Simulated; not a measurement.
Crystal: ZrSe3.

```xyz
8
Lattice="5.4109 0.0000 0.0000 0.0000 3.7488 0.0000 -1.2294 0.0000 9.3636" Properties=species:S:1:pos:R:3 pbc="T T T"
Zr    3.4459    2.8116    3.2211
Zr    0.7356    0.9372    6.1425
Se   -0.4156    2.8116    7.7812
Se    4.5971    0.9372    1.5825
Se    1.9280    2.8116    7.7344
Se    2.2535    0.9372    1.6293
Se    0.7395    2.8116    4.1762
Se    3.4420    0.9372    5.1875
```

```yaml
Program: an electronic-structure code
Task: relaxation of cell and atoms
Functional: revPBE
Potentials_or_basis: built-in PAW
Cutoff: "420 eV (not typed: the program's choice for these potentials)"
k_mesh: 5 × 7 × 3
Occupations: fermi-dirac, width 0.05 eV
Spin: no spin polarisation
```

At the start: volume 23.74 Å³/atom.

Where does the relaxation end?

It ends after 16 steps and the volume is 31.44 Å³/atom (+32.4 %); space group P2_1/m (No. 11, to 0.05 Å).

The path:
```
step  energy change (eV)  largest force (eV/Å)  volume (Å³)
   1              0.0000                0.4471       189.94
   2             -0.1313                0.3854       212.87
   3             -0.2271                0.1860       215.85
   4             -0.2894                0.0845       223.55
   5             -0.3020                0.2404       231.06
   6             -0.3067                0.0041       230.08
   7             -0.3193                0.0058       230.08
   8             -0.3231                0.0090       233.12
   9             -0.3283                0.0397       241.41
  10             -0.3293                0.0029       243.61
  11             -0.3299                0.0136       249.43
  12             -0.3297                0.0105       251.72
  13             -0.3297                0.0206       252.10
  14             -0.3298                0.0004       251.87
  15             -0.3299                0.0004       251.48
  16             -0.3319                0.0010       251.48
```

Final structure:
```xyz
8
Lattice="5.5562 0.0000 0.0034 0.0000 3.8078 0.0000 -1.2566 0.0000 11.8857" Properties=species:S:1:pos:R:3 pbc="T T T"
Zr    3.5398    2.8559    4.4601
Zr    0.7598    0.9520    7.4290
Se   -0.4269    2.8559    9.0700
Se    4.7266    0.9520    2.8191
Se    1.9444    2.8559    9.0718
Se    2.3552    0.9520    2.8173
Se    0.7611    2.8559    5.4323
Se    3.5385    0.9520    6.4567
```

Caveat: the volume moved by over 15 %; the plane-wave basis is chosen anew once the cell has moved, so the energies of steps on either side of that aren't comparable; this functional lacks dispersion, which binds the layers, so the pressure and a relaxed spacing across them are unreliable, and here the layers came unbound; the PAW data sets come from PBE, with cores solved anew for the run's functional, which leaves a small shift of forces and pressure.

The revPBE cell relaxation behind this (8 atoms in its input) took 2.9 min of wall time on 4 threads of Arm Neoverse V1, with a peak memory of 1 GiB. Launch command: `dft run input.yaml --threads 4 --pin off --max-ram 11264MiB --backend cpu --events-out ev --progress --plain --runs-dir out`. The host was shared with other jobs. The program was a development build.
